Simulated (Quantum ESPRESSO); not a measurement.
# CuPd (Skaergaardite) (Pm-3m) in Quantum ESPRESSO: reference runs, part 2 of 2

Quantum ESPRESSO 7.5. The steps go on from the part before.

## Step 3: Single point, PBE (atoms moved at random, drawn with an rms of 0.05 Å)

File pw.in:

```
&CONTROL
  calculation = 'scf'
  prefix = 'pwscf'
  outdir = './tmp'
  pseudo_dir = './pseudo'
  tprnfor = .true.
  tstress = .true.
  disk_io = 'nowf'
/
&SYSTEM
  ibrav = 0
  nat = 2
  ntyp = 2
  ecutwfc = 60
  ecutrho = 440
  nbnd = 22
  occupations = 'smearing'
  smearing = 'fd'
  degauss = 0.00367493
/
&ELECTRONS
  conv_thr = 4d-10
  electron_maxstep = 120
  mixing_beta = 0.5
/
ATOMIC_SPECIES
Pd   106.4200 Pd_ONCV_PBE-1.0.oncvpsp.upf
Cu    63.5460 Cu.paw.z_11.ld1.psl.v1.0.0-low.upf
CELL_PARAMETERS angstrom
   2.9880000000    0.0000000000    0.0000000000
   0.0000000000    2.9880000000    0.0000000000
   0.0000000000    0.0000000000    2.9880000000
ATOMIC_POSITIONS crystal
Pd     0.4995150000    0.4893330000    0.5069510000
Cu    -0.0139690000   -0.0123530000   -0.0054150000
K_POINTS automatic
9 9 9 0 0 0
```

Potentials or basis: SSSP 1.3 efficiency PBE.

Launch:

```console
> OMP_NUM_THREADS=1 pw.x -in pw.in > pw.out
```

pw.out:

```text
This program is part of the open-source Quantum ESPRESSO suite
     for quantum simulation of materials; please cite
         "P. Giannozzi et al., J. Phys.:Condens. Matter 21 395502 (2009);
         "P. Giannozzi et al., J. Phys.:Condens. Matter 29 465901 (2017);
         "P. Giannozzi et al., J. Chem. Phys. 152 154105 (2020);
     in publications or presentations arising from this work. More details at

     file Cu.paw.z_11.ld1.psl.v1.0.0-low.upf: wavefunction(s)  4S 3D renormalized

     G-vector sticks info
     --------------------
     sticks:   dense  smooth     PW     G-vecs:    dense   smooth      PW
     Sum        1109     601    185                28113    11123    1935

     Using Slab Decomposition

     bravais-lattice index     =            0
     lattice parameter (alat)  =       5.6465  a.u.
     unit-cell volume          =     180.0273 (a.u.)^3
     number of atoms/cell      =            2
     number of atomic types    =            2
     number of electrons       =        29.00
     number of Kohn-Sham states=           22
     kinetic-energy cutoff     =      60.0000  Ry
     charge density cutoff     =     440.0000  Ry
     scf convergence threshold =      4.0E-10
     mixing beta               =       0.5000
     number of iterations used =            8  plain     mixing
     Exchange-correlation= SLA  PW   PBX  PBC
                           (   1   4   3   4   0   0   0)

     celldm(1)=   5.646502  celldm(2)=   0.000000  celldm(3)=   0.000000
     celldm(4)=   0.000000  celldm(5)=   0.000000  celldm(6)=   0.000000

     crystal axes: (cart. coord. in units of alat)
               a(1) = (   1.000000   0.000000   0.000000 )
               a(2) = (   0.000000   1.000000   0.000000 )
               a(3) = (   0.000000   0.000000   1.000000 )

     reciprocal axes: (cart. coord. in units 2 pi/alat)
               b(1) = (  1.000000  0.000000  0.000000 )
               b(2) = (  0.000000  1.000000  0.000000 )
               b(3) = (  0.000000  0.000000  1.000000 )

     PseudoPot. # 1 for Pd read from file:
     Pd_ONCV_PBE-1.0.oncvpsp.upf
     Pseudo is Norm-conserving, Zval = 18.0
     Generated using ONCVPSP code by D. R. Hamann
     Using radial grid of 1410 points,  6 beta functions with:
                l(1) =   0
                l(2) =   0
                l(3) =   1
                l(4) =   1
                l(5) =   2
                l(6) =   2

     PseudoPot. # 2 for Cu read from file:
     Cu.paw.z_11.ld1.psl.v1.0.0-low.upf
     Pseudo is Projector augmented-wave + core cor, Zval = 11.0
     Generated using &quot;atomic&quot; code by A. Dal Corso  v.6.3MaX
     Shape of augmentation charge: PSQ
     Using radial grid of 1199 points,  6 beta functions with:
                l(1) =   0
                l(2) =   0
                l(3) =   1
                l(4) =   1
                l(5) =   2
                l(6) =   2
     Q(r) pseudized with 0 coefficients

     atomic species   valence    mass     pseudopotential
     Pd               18.00   106.42000     Pd( 1.00)
     Cu               11.00    63.54600     Cu( 1.00)

     No symmetry found

   Cartesian axes

     site n.     atom                  positions (alat units)
         1        Pd     tau(   1) = (   0.4995150   0.4893330   0.5069510  )
         2        Cu     tau(   2) = (  -0.0139690  -0.0123530  -0.0054150  )

     number of k points=   365  Fermi-Dirac smearing, width (Ry)=  0.0037

     Number of k-points >= 100: set verbosity='high' to print them.

     Dense  grid:    28113 G-vectors     FFT dimensions: (  40,  40,  40)

     Smooth grid:    11123 G-vectors     FFT dimensions: (  27,  27,  27)

     Initial potential from superposition of free atoms

     starting charge      28.9994, renormalised to      29.0000
     Starting wfcs are   19 randomized atomic wfcs +    3 random wfcs

     Self-consistent Calculation

     iteration #  1     ecut=    60.00 Ry     beta= 0.50
     Davidson diagonalization with overlap
     ethr =  1.00E-02,  avg # of iterations =  4.0

     total energy              =    -465.88712447 Ry
     estimated scf accuracy    <       0.71039607 Ry

     iteration #  2     ecut=    60.00 Ry     beta= 0.50
     Davidson diagonalization with overlap
     ethr =  2.45E-03,  avg # of iterations =  2.0

     total energy              =    -466.11133208 Ry
     estimated scf accuracy    <       2.41636438 Ry

     iteration #  3     ecut=    60.00 Ry     beta= 0.50
     Davidson diagonalization with overlap
     ethr =  2.45E-03,  avg # of iterations =  2.0

     total energy              =    -466.32312414 Ry
     estimated scf accuracy    <       0.12354753 Ry

     iteration #  4     ecut=    60.00 Ry     beta= 0.50
     Davidson diagonalization with overlap
     ethr =  4.26E-04,  avg # of iterations =  1.0

     total energy              =    -466.31206721 Ry
     estimated scf accuracy    <       0.04778774 Ry

     iteration #  5     ecut=    60.00 Ry     beta= 0.50
     Davidson diagonalization with overlap
     ethr =  1.65E-04,  avg # of iterations =  1.1
[... 29 lines left out ...]
     total energy              =    -466.31890625 Ry
     estimated scf accuracy    <       0.00000066 Ry

     iteration # 10     ecut=    60.00 Ry     beta= 0.50
     Davidson diagonalization with overlap
     ethr =  2.27E-09,  avg # of iterations =  1.7

     total energy              =    -466.31890631 Ry
     estimated scf accuracy    <       0.00000002 Ry

     iteration # 11     ecut=    60.00 Ry     beta= 0.50
     Davidson diagonalization with overlap
     ethr =  7.42E-11,  avg # of iterations =  2.9

     total energy              =    -466.31890632 Ry
     estimated scf accuracy    <          1.2E-09 Ry

     iteration # 12     ecut=    60.00 Ry     beta= 0.50
     Davidson diagonalization with overlap
     ethr =  4.31E-12,  avg # of iterations =  2.2

     End of self-consistent calculation

     Number of k-points >= 100: set verbosity='high' to print the bands.

     the Fermi energy is    16.3060 ev

!    total energy              =    -466.31890632 Ry
     estimated scf accuracy    <          1.2E-10 Ry
     smearing contrib. (-TS)   =      -0.00103909 Ry
     internal energy E=F+TS    =    -466.31786723 Ry

     The total energy is F=E-TS. E is the sum of the following terms:
     one-electron contribution =    -109.24200403 Ry
     hartree contribution      =      82.07306413 Ry
     xc contribution           =     -69.50902638 Ry
     ewald contribution        =    -279.79872547 Ry
     one-center paw contrib.   =     -89.84117548 Ry

     convergence has been achieved in  12 iterations

     Forces acting on atoms (cartesian axes, Ry/au):

     atom    1 type  1   force =    -0.01092459   -0.00137630   -0.01003121
     atom    2 type  2   force =     0.01092459    0.00137630    0.01003121

     Total force =     0.021065     Total SCF correction =     0.000001

     Computing stress (Cartesian axis) and pressure

          total   stress  (Ry/bohr**3)                   (kbar)     P=       45.66
   0.00030657   0.00000205   0.00001490           45.10        0.30        2.19
   0.00000205   0.00031644   0.00000188            0.30       46.55        0.28
   0.00001490   0.00000188   0.00030817            2.19        0.28       45.33

=------------------------------------------------------------------------------=
   JOB DONE.
=------------------------------------------------------------------------------=
```

Run time: 2.9 min. Hardware: 1 thread of Arm Neoverse V1, shared host; peak memory 0.3 GiB.

What came out:

```yaml
Free_energy: -6344.5919 eV
Pressure: 4.6 GPa
Largest_force: 0.383 eV/Å
Band_gap_on_the_k_mesh: none (metal or under the smearing width)
```

Forces in eV/Å, atoms in the order of the input:
```
Pd  -0.281 -0.035 -0.258
Cu   0.281  0.035  0.258
```

Levels at points of the mesh, in eV from the Fermi level:
```
           k point  band 12  band 13  band 14  band 15  band 16  band 17  band 18  band 19
(0.00, 0.00, 0.00)    -1.09    -0.13    -0.13    -0.11     9.01     9.02     9.02    15.98
```
